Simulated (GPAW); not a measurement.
# NiO2 (R-3m) in GPAW: reference runs

Reference runs on NiO2: the cell as given.

Everything below comes from runs of GPAW 26.7.0. Logs are shortened: lines on timing, memory, paths and dates and some standing lists are left out, and cuts for length are marked. The log counts tension as positive stress, the text compression.

## 1. The crystal as given

The structure is trigonal, space group R-3m (No. 166). Conventional cell: a = 2.804 Å, b = 2.804 Å, c = 20.923 Å, α = 90.00°, β = 90.00°, γ = 120.00°. Ni (site symmetry -3m) has 6 O at 1.88 Å as nearest neighbours. O (site symmetry 3m) is surrounded by 3 Ni at 1.88 Å.

The cell comes from a database or a generator and needn't be the stable form of this composition.

## 2. Single point, PBE, collinear spin, ferromagnetic start

run.py

```python
from ase import Atoms
from ase.dft.bandgap import bandgap
from ase.io import write
from ase.units import Bohr, GPa
from gpaw import GPAW, PW
from gpaw.elf import elf_from_dft_calculation

atoms = Atoms(['Ni', 'O', 'O'],
              cell=[[1.4021288975, 0.8095194964, 6.9742947559],
                    [-1.4021288975, 0.8095194964, 6.9742947559],
                    [0.0, -1.6190389928, 6.9742947559]],
              scaled_positions=[[0.0, 0.0, 0.0],
                                [0.378789, 0.378789, 0.378789],
                                [0.621211, 0.621211, 0.621211]],
              pbc=True)
atoms.set_initial_magnetic_moments([1.0, 0.0, 0.0])

calc = GPAW(mode=PW(800),
            xc='PBE',
            kpts={'size': (11, 11, 11), 'gamma': True},
            occupations={'name': 'fermi-dirac', 'width': 0.05},
            nbands=26,
            convergence={'density': 1e-05, 'energy': 1e-05},
            maxiter=150,
            txt='gpaw.txt')
atoms.calc = calc
energy = atoms.get_potential_energy()
forces = atoms.get_forces()
stress = atoms.get_stress()
calc.write('gs.gpw')
write('result.traj', atoms)
print(f'Energy: {energy:.6f} eV')
print('Forces (eV/A):')
print(forces.round(4))
print('Stress (GPa):', (stress / GPa).round(3))
print('Moments:', calc.get_magnetic_moments().round(3))
print('Fermi level:', round(calc.get_fermi_level(), 4), 'eV')
print(f'Gap: {bandgap(calc)[0]:.4f} eV, direct: {bandgap(calc, direct=True)[0]:.4f} eV')

# fields on the real-space grid
write('density.cube', atoms, data=calc.get_pseudo_density() * Bohr**3)
write('potential.cube', atoms, data=calc.get_electrostatic_potential())
write('spin.cube', atoms, data=(calc.get_pseudo_density(spin=0) - calc.get_pseudo_density(spin=1)) * Bohr**3)
write('elf.cube', atoms, data=elf_from_dft_calculation(calc).data)
```

Potentials or basis: GPAW PAW data sets (gpaw-data 1.2.1), pw.

Run with:

```console
OMP_NUM_THREADS=1 python run.py
```

gpaw.txt:

```text
__  _  _
 | _ |_)|_||  |
 |__||  | ||/\| - 26.7.0

Input parameters:
  mode=PW(ecut=800.0),
  convergence={'density': 1e-05, 'energy': 1e-05},
  kpts=MonkhorstPack(size=(11, 11, 11), gamma=True),
  maxiter=150,
  nbands=26,
  occupations=Occupations(name='fermi-dirac', width=0.05),
  xc=XC(name='PBE')

Diagonalizing LCAO Hamiltonian
Converting LCAO to pw mode

       O

       O

       Ni

Atoms  # Å, Bohr magnetons
|   | symbol |        x |         y |         z |    initial magnetic moments |
|---|--------|----------|-----------|-----------|-----------------------------|
| 0 |     Ni | 0.000000 |  0.000000 |  0.000000 | ( 0.0000,  0.0000,  1.0000) |
| 1 |      O | 0.000000 | -0.000000 |  7.925358 | ( 0.0000,  0.0000,  0.0000) |
| 2 |      O | 0.000000 | -0.000000 | 12.997526 | ( 0.0000,  0.0000,  0.0000) |

Unit cell  # Å
| periodic |         x |         y |        z |  lengths |    angles |
|----------|-----------|-----------|----------|----------|-----------|
|      yes |  1.402129 |  0.809519 | 6.974295 | 7.159754 | 22.586988 |
|      yes | -1.402129 |  0.809519 | 6.974295 | 7.159754 | 22.586988 |
|      yes |  0.000000 | -1.619039 | 6.974295 | 7.159754 | 22.586988 |

Number of symmetries: 12
Symmetry operations  # r_c * U_cc + t_c -> r_c
|    | kind |            matrix            |
|----|------|------------------------------|
|  0 |  E   |  1, 0, 0,  0, 1, 0,  0, 0, 1 |
|  1 |  σ   |  1, 0, 0,  0, 0, 1,  0, 1, 0 |
|  2 |  σ   |  0, 1, 0,  1, 0, 0,  0, 0, 1 |
|  3 |  C3  |  0, 1, 0,  0, 0, 1,  1, 0, 0 |
|  4 |  C3  |  0, 0, 1,  1, 0, 0,  0, 1, 0 |
|  5 |  σ   |  0, 0, 1,  0, 1, 0,  1, 0, 0 |
|  6 |  C2  |  0, 0,-1,  0,-1, 0, -1, 0, 0 |
|  7 |  S6  |  0, 0,-1, -1, 0, 0,  0,-1, 0 |
|  8 |  S6  |  0,-1, 0,  0, 0,-1, -1, 0, 0 |
|  9 |  C2  |  0,-1, 0, -1, 0, 0,  0, 0,-1 |
| 10 |  C2  | -1, 0, 0,  0, 0,-1,  0,-1, 0 |
| 11 |  i   | -1, 0, 0,  0,-1, 0,  0, 0,-1 |

BZ-sampling:
  Number of BZ points: 1331
  Number of IBZ points: 146

  Monkhorst-Pack size: [11, 11, 11]
  Monkhorst-Pack shift: [0, 0, 0]

K-points  # in reciprocal-cell coordinates
|     |                                coordinates |     weight |
|-----|--------------------------------------------|------------|
|   0 | (  0.00000000,   0.00000000,   0.00000000) | 0.00075131 |
|   1 | (  0.09090909,   0.00000000,  -0.09090909) | 0.00450789 |
|   2 | (  0.09090909,   0.00000000,   0.00000000) | 0.00450789 |
|   3 | (  0.09090909,   0.09090909,  -0.09090909) | 0.00450789 |
|   4 | (  0.09090909,   0.09090909,   0.00000000) | 0.00450789 |
|   5 | (  0.09090909,   0.09090909,   0.09090909) | 0.00150263 |
|   6 | (  0.18181818,  -0.09090909,  -0.09090909) | 0.00450789 |
|   7 | (  0.18181818,   0.00000000,  -0.18181818) | 0.00450789 |
|   8 | (  0.18181818,   0.00000000,  -0.09090909) | 0.00901578 |
|   9 | (  0.18181818,   0.00000000,   0.00000000) | 0.00450789 |
| ... |                                            |            |
| 145 | (  0.45454545,   0.45454545,   0.45454545) | 0.00150263 |

Plane wave coefficients: 2471
Cutoff: 800.0 eV

Spin-components: 2 (collinear spins)
Bands:           26
Projectors:      16
Spin-degeneracy: 1
Datatype:        complex128

Density:
  Valence electrons: 28.0
  Components: 2
  Grid points: [48 48 48]
  Charge: 0.0  # |e|

Potential:
  Grid points: [48 48 48]

species:
  Ni:
    name:    Nickel
    Z:       28.0
    valence: 16
    core:    12
    charge:  0.0  # [|e|]
    compensation charges:
      type: gauss
      rc: 0.36  # [Å]
      lmax: 2
    cutoffs:
      filter: 2.14  # [Å]
      core: 1.98  # [Å]
    projectors
    | kind |    occ | energy [eV] | rcut [Å] |
    |------|--------|-------------|----------|
    |   4s |  2.000 |      -5.642 |    1.164 |
    |   3p |  6.000 |     -71.394 |    1.207 |
    |   4p |  0.000 |      -1.226 |    1.207 |
    |   3d |  8.000 |      -8.875 |    1.138 |
    |    s |        |      21.570 |    1.164 |
    |    d |        |      18.337 |    1.138 |

    Using partial waves for Ni as LCAO basis

  O:
    name:    Oxygen
    Z:       8.0
    valence: 6
    core:    2
    charge:  0.0  # [|e|]
    compensation charges:
      type: gauss
      rc: 0.21  # [Å]
      lmax: 2
    cutoffs:
      filter: 1.17  # [Å]
      core: 0.83  # [Å]
    projectors
    | kind |    occ | energy [eV] | rcut [Å] |
    |------|--------|-------------|----------|
    |   2s |  2.000 |     -23.961 |    0.688 |
    |   2p |  4.000 |      -9.029 |    0.598 |
    |    s |        |       3.251 |    0.688 |
    |    p |        |      18.182 |    0.598 |
    |    d |        |       0.000 |    0.619 |

    Using partial waves for O as LCAO basis

Reference energy: -45449.703050  # eV

eigensolver:
  PPCG
  Converge bands: occupied
  niter=2

density mixing:
  MSR1-Mixer
  Pratt-step length: 0.05
  Maximum mixing coefficient: 0.75
  Old densities: 10
  SVD Regularization: 0.005
  Good broyden scale: 1.0
  Trust region scale: 1.0
  Backstep threshold: 4.0
  History deletion threshold: 6.0
  Fourier metric: weight=20.0, sigma=0.015

occupation numbers:
  Fermi-Dirac:
    width: 0.0500  # eV

poisson solver:
  ecut: 6400.0  # eV

xc functional:
  name: PBE with 2 nearest neighbor stencil

convergence criteria:
- Maximum integral of absolute [dens]ity change: 1e-05 electrons / valence electron
- Maximum [total energy] change in last 3 cyles: 1e-05 eV / valence electron
- Maximum integral of absolute [eigenst]ate change: 4e-08 eV^2 / valence electron
maximum number of iterations: 150

SCF iterations
|iter     | |      energy | eigst |  dens |  magmom |
|---------|-|-------------|-------|-------|---------|
|iter:   1| |  -20.864205 | +0.32 |       |  +1.0003|
|iter:   2| |  -20.074918 | -1.77 | -0.89 |  +0.9503|
|iter:   3| |  -19.565172 | -2.12 | -0.99 |  +0.7134|
|iter:   4| |  -19.599515 | -2.59 | -1.27 |  +0.4039|
|iter:   5| |  -19.612230 | -2.87 | -1.47 |  +0.1395|
|iter:   6| |  -19.621785 | -3.59 | -1.88 |  -0.0232|
|iter:   7| |  -19.622966 | -4.82 | -2.41 |  -0.0162|
|iter:   8| |  -19.623706 | -4.98 | -2.67 |  -0.0018|
|iter:   9| |  -19.623730 | -6.01 | -3.29 |  +0.0003|
|iter:  10| |  -19.623733c| -6.77 | -3.81 |  +0.0003|
|iter:  11| |  -19.623733c| -8.00c| -4.38 |  +0.0000|
|iter:  12| |  -19.623733c| -8.26c| -5.01c|  -0.0000|

Converged in 12 steps
Energy contributions relative to reference atoms: (reference = -45449.703050)

Energy contributions:
  Kinetic:          18.652756
  Coulomb:         -19.189852
  Zero:              0.464265
  External:          0.000000
  Xc:              -19.550901
  Entropy:          -0.000000
  Spinorbit:         0.000000
  ----------------------------
  Free energy:     -19.623733
  Extrapolated:    -19.623733

dipole moment: (-0.000000, -0.000000, -44.001906)  # |e|*Ang

Total magnetic moment: (0.000000, 0.000000, -0.000013)

Local magnetic moments
|        x |        y |         z |
|----------|----------|-----------|
| 0.000000 | 0.000000 | -0.000008 |  # Ni   0
| 0.000000 | 0.000000 |  0.000004 |  # O    1
| 0.000000 | 0.000000 |  0.000004 |  # O    2

Fermi level: -0.101
Eigenvalues  # (at kpt = [0.000, 0.000, 0.000])
| band index |      eig [eV] | occ [0-1] |      eig [eV] | occ [0-1] |
|------------|---------------|-----------|---------------|-----------|
|          0 |       -65.266 |     1.000 |       -65.266 |     1.000 |
|        ... |               |           |               |           |
|          6 |        -6.018 |     1.000 |        -6.018 |     1.000 |
|          7 |        -6.018 |     1.000 |        -6.018 |     1.000 |
|          8 |        -2.730 |     1.000 |        -2.730 |     1.000 |
|          9 |        -2.728 |     1.000 |        -2.728 |     1.000 |
|         10 |        -2.008 |     1.000 |        -2.008 |     1.000 |
|         11 |        -1.700 |     1.000 |        -1.700 |     1.000 |
|         12 |        -1.700 |     1.000 |        -1.700 |     1.000 |
|         13 |        -0.888 |     1.000 |        -0.888 |     1.000 |
|         14 |         1.679 |     0.000 |         1.679 |     0.000 |
|         15 |         1.679 |     0.000 |         1.679 |     0.000 |
|         16 |         6.080 |     0.000 |         6.080 |     0.000 |
|         17 |         9.578 |     0.000 |         9.578 |     0.000 |
|         18 |         9.692 |     0.000 |         9.692 |     0.000 |
|         19 |        12.759 |     0.000 |        12.759 |     0.000 |
|         20 |        18.927 |     0.000 |        18.927 |     0.000 |
|         21 |        19.012 |     0.000 |        19.012 |     0.000 |
|        ... |               |           |               |           |
|         25 |        24.083 |     0.000 |        24.083 |     0.000 |

Gap: 1.341 eV
Transition (v -> c):
  (s=0, k=125, n=13, [0.45, 0.36, -0.45]) -> (s=1, k=81, n=14, [0.36, 0.36, 0.09])
Direct/indirect transitions are different
Direct gap: 1.606 eV
Transition at: (s=0->1, k=81, n=13, [0.36, 0.36, 0.09])

Forces  # eV/Ang
|        x |        y |        z |
|----------|----------|----------|
| -0.00000 | -0.00000 |  0.00000 |  # Ni   0
| -0.00000 |  0.00000 |  0.26952 |  # O    1
|  0.00000 | -0.00000 | -0.26952 |  # O    2

Stress tensor  # eV/Ang^3
|         x |         y |         z |
|-----------|-----------|-----------|
| -0.027507 |  0.000000 | -0.000000 |
|  0.000000 | -0.027507 | -0.000000 |
| -0.000000 | -0.000000 | -0.009900 |

# Writing to gs.gpw (mode='')
```

Run time: 25 min. Hardware: 1 thread of AMD EPYC 7R43 (Zen 3), shared host; peak memory 0.77 GiB.

What came out:

| Item | Value |
| --- | --- |
| Free energy | -19.6237 eV |
| Pressure | 3.5 GPa |
| Largest force | 0.270 eV/Å |
| Band gap on the k mesh | 1.34 eV, indirect (least direct gap 1.61 eV) |
| Net moment | 0.00 μB per cell |

Forces on the atoms (eV/Å):
```
Ni   0.000  0.000  0.000
O    0.000  0.000  0.270
O    0.000  0.000 -0.270
```

Caveat: the stock nickel data set gives pressures a few GPa off other programs; the run has no moments, though such compounds are often magnetic; a magnetic state may lie lower; an odd mesh through Γ misses points on the zone boundary, where band edges often lie; the program warned that so skewed a cell can give wrong results.
